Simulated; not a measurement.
Crystal: LaAg.

```
CELL_PARAMETERS angstrom
3.76000 0.00000 0.00000
0.00000 3.76000 0.00000
0.00000 0.00000 3.76000
ATOMIC_POSITIONS crystal
La 0.50000 0.50000 0.50000
Ag 0.00000 0.00000 0.00000
```

Base run:

```yaml
Program: an electronic-structure code
Functional: PBEsol
Potentials_or_basis: all-electron LAPW, scalar-relativistic
Cutoff: 168 eV (chosen from the basis error)
Basis_error_allowed: 0.001 eV/atom
k_mesh: 7 × 7 × 7
Occupations: fermi-dirac, width 0.05 eV
Spin: no spin polarisation
```

Its results: pressure -0.4 GPa.

Q: The run is repeated on the same cell with these changes: functional from PBEsol to LDA. What comes out?

A: Pressure -2.5 GPa.

LDA binds more tightly than PBEsol, so the same cell stands under less pressure.

Time and hardware: of two timed runs behind this (inputs of 2 atoms), the shorter took 6.5 s of wall time and the longer 6.8 s, on 2 threads of AMD EPYC 7R43 (Zen 3). The hosts were shared, so the times are rough. The program was a development build.
